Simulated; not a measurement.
## Bi2Pd

Computed with an electronic-structure code (plane waves, PAW, 500 eV cutoff): r²SCAN, scalar-relativistic, no spin polarisation, Γ-centred 14×14×14 mesh, 0.05 eV Gaussian smearing; PAW files: the program's generated set soft_2.

```
CELL_PARAMETERS angstrom
-1.69066 1.69066 6.62758
1.69066 -1.69066 6.62758
1.69066 1.69066 -6.62758
ATOMIC_POSITIONS crystal
Bi 0.36713 0.36713 0.00000
Bi 0.63287 0.63287 0.00000
Pd 0.00000 0.00000 0.00000
```

The chain of runs began from a cell as deposited in COD, expanded in volume.

Cell and atoms are those of this level's equilibrium.

The cell has space group I4/mmm (read at 0.01 Å). In it the stress is 0.01, 0.01, -0.04, 0.00, 0.00, 0.00 GPa and the largest force component 0.002 eV/Å. Each change below starts from this cell, without further relaxation. Stress is in GPa, positive in compression, in the order xx, yy, zz, yz, xz, xy; energies are counted from the cell above and are free energies with the smearing's entropy, which match forces and stress in a metal.

Task: What happens when atom 1 (Bi) is moved by 0.05 Å along z?

Result: The energy changes by 4.6 meV per cell, and the force on it along the shift is -0.189 eV/Å (−F/u = 3.77 eV/Å²). Stress: 0.66, 0.66, 0.89, 0.00, 0.00, 0.00.
```
atom  Fx (eV/Å)     Fy      Fz
 Bi1      0.000  0.000  -0.189
 Bi2      0.000  0.000   0.109
 Pd3      0.000  0.000   0.080
```
In a harmonic crystal the energy would rise by −½F·u = ½ × 3.77 × 0.05² eV = 4.7 meV, close to the run's value; the rest is anharmonic or numerical.

Task: A single strain component, atoms carried along, gave the stress 0.01, 0.02, -0.03, 0.00, -0.23, 0.00. Which component, and about how large?

Result: An engineering strain of 1 % in xz; the energy changes by 0.5 meV per cell.

Task: All atoms and the cell are disturbed at random:
```
CELL_PARAMETERS angstrom
-1.74868 1.76992 6.74266
1.72044 -1.67687 6.71172
1.71097 1.63917 -6.71893
ATOMIC_POSITIONS crystal
Bi 0.36297 0.39302 0.01471
Bi 0.62445 0.61324 0.98472
Pd 0.01258 0.99374 0.00057
```
Give the energy change, the stress and the forces.

Result: 31.3 meV per cell; stress -1.13, -0.99, -0.36, -0.18, 0.45, 0.20 GPa.
```
atom  Fx (eV/Å)      Fy      Fz
 Bi1     -0.073   0.042  -0.088
 Bi2      0.036   0.020   0.220
 Pd3      0.038  -0.062  -0.132
```

Spin–orbit coupling, which matters for such heavy elements, is left out.

Time and hardware: 4 timed runs behind this (r2SCAN single point; inputs of 3 atoms) took 48 s to 2.8 min of wall time each, on 4 threads of Arm Neoverse V1. Launch command: `dft run input.yaml --threads 4 --pin off --max-ram 7168MiB --backend cpu --events-out ev --progress --plain --runs-dir out`. The hosts were shared with other jobs. The program was a development build.
